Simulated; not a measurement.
Input and command of a calculation (plane waves; scalar-relativistic PAW potentials unless the input names others):

```yaml
crystal:
  lattice:
    - [0.0, 2.9689276942, 2.9689276942]
    - [2.9689276942, 0.0, 2.9689276942]
    - [2.9689276942, 2.9689276942, 0.0]
  atoms:
    - { symbol: Mg, position: [0.0, 0.0, -0.0505232917] }
    - { symbol: Se, position: [0.25, 0.25, 0.25] }
basis:
  ecutwfc: 420
kpoints:
  mp_grid: { grid: [8, 8, 8] }
hamiltonian:
  xc: lda
scf:
  occupations: { method: tetrahedron_uncorrected }
output:
  forces: true
  eigenvalues: true
  stress: true
```

```bash
dft run input.yaml --threads 1 --pin off --max-ram 1228MiB --backend cpu --events-out ev --progress --plain --runs-dir out
```

Abridged log:
```
Basis set: ecut = 420 eV, 965 PW (Γ)
Bands: 17, of which v1, the nominal top of the filled ones, is band 13 counted from 1 (12 counted from 0)
Symmetry: 2 space group operations
k-points: 150 of 512 (time reversal used)
SCF iter   1: F=—  HF=-7287.222808 eV  |F-HF|=—  |Δ(HF+E_count)|=         —  Δρ=5.18e-3  dr2=5.98e-3  ethr=1.77e-3  ⟨swp⟩=6.0  Hψ=12878  notcnv=0
SCF iter   2: F=—  HF=-7287.218456 eV  |F-HF|=—  |Δ(HF+E_count)|=   4.35e-3  Δρ=2.18e-3  dr2=1.13e-3  ethr=2.30e-5  ⟨swp⟩=2.0  Hψ=6300  notcnv=0
SCF iter   3: F=—  HF=-7287.218023 eV  |F-HF|=—  |Δ(HF+E_count)|=   4.33e-4  Δρ=3.35e-4  dr2=3.13e-5  ethr=4.33e-6  ⟨swp⟩=2.0  Hψ=5101  notcnv=0
SCF iter   4: F=—  HF=-7287.218016 eV  |F-HF|=—  |Δ(HF+E_count)|=   6.96e-6  Δρ=7.90e-5  dr2=6.66e-6  ethr=1.21e-7  ⟨swp⟩=2.0  Hψ=4959  notcnv=0
SCF iter   5: F=—  HF=-7287.218013 eV  |F-HF|=—  |Δ(HF+E_count)|=   3.59e-6  Δρ=1.70e-5  dr2=1.18e-7  ethr=2.56e-8  ⟨swp⟩=2.1  Hψ=4960  notcnv=0
SCF iter   6: F=-7287.218013 eV  HF=-7287.218013 eV  |F-HF|=1.28e-9  |Δ(HF+E_count)|=   3.15e-8  Δρ=2.98e-6  dr2=4.24e-9  ethr=3.85e-10  ⟨swp⟩=4.0  Hψ=8365  notcnv=0
SCF 1 converged in 6 iterations: F = -7287.218013 eV  dr2 = 4.24e-9
SCF converged after 6 iterations
Free energy (F): -7287.218013 eV
Harris-Foulkes:  -7287.218013 eV  (|F-HF|=1.28e-9)
Internal energy: -7287.218013 eV  (E = F + TS)
E sigma→0 (E₀):  -7287.218013 eV
Fermi energy:    4.201307 eV
--- Forces (eV/Å), atoms counted from 1 ---
  atom   1  Mg     0.75128270     0.75128270    -0.36186326
  atom   2  Se    -0.75126377    -0.75126377     0.36184002
--- Stress (GPa, compression-positive) ---
       -0.985402       0.921256      -2.539687
        0.921256      -0.985402      -2.539687
       -2.539688      -2.539688      -0.381730
  P = ⅓ Tr σ = -0.7842 GPa (-7.842 kbar)
```

Apart from outputs and empty bands, the input differs from a reference run on usual settings in scf.occupations.width: 0.05 → not typed; scf.occupations.method: "gaussian" → "tetrahedron_uncorrected". The reference, at the same geometry (not necessarily relaxed), gave pressure -0.78 GPa, largest force 1.122 eV/Å, gap on the mesh 2.14 eV. This run converged in 6 SCF iterations (reference: 6) with an energy at zero smearing within 0.01 meV/atom of the reference's, pressure -0.78 GPa, largest force 1.122 eV/Å, gap on the mesh 2.14 eV.

Time and hardware: 3 timed runs behind this (inputs of 2 atoms) took 1.2 to 3.6 s of wall time each, on one thread (processor not recorded). The program was a development build.
